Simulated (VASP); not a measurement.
A run of VASP 6.6.1 is set up as follows.

The input INCAR:

```
ALGO = Normal
EDIFF = 1E-6
ENCUT = 500
GGA = PE
ISIF = 2
ISMEAR = 0
LASPH = T
LCHARG = F
LREAL = F
LWAVE = F
NBANDS = 12
NELM = 60
PREC = Accurate
SIGMA = 0.02
```

Contents of KPOINTS:

```
k-points
0
Gamma
  8 8 8
```

Contents of POSCAR:

```
BiSe
4.2356
    0.000000000000      0.707101709321      0.707101709321
    0.707101709321      0.000000000000      0.707101709321
    0.707101709321      0.707101709321      0.000000000000
Bi Se
1 1
Direct
    0.0000000000      0.0000000000      0.0000000000
    0.5000000000      0.5000000000      0.5000000000
```

Potentials or basis: VASP PAW PBE potentials, release 64 (Bi, Se).

Run with:

```bash
$ cat potpaw_PBE.64/Bi/POTCAR potpaw_PBE.64/Se/POTCAR > POTCAR
$ mpirun -np 1 vasp_std > vasp.out
```

Problem. What does it give for the pressure?

Solution. 5.9 GPa.

Problem. Predict the band gap on the k mesh.

Solution. None (metal or under the smearing width).

Caveat: spin-orbit coupling is left out, which moves the levels of the heavy elements.

The PBE single point behind this (2 atoms in its input) took 14 s of wall time on one MPI rank of Intel Xeon Platinum 8559C (Emerald Rapids). The host was shared with other jobs, which can slow a run.
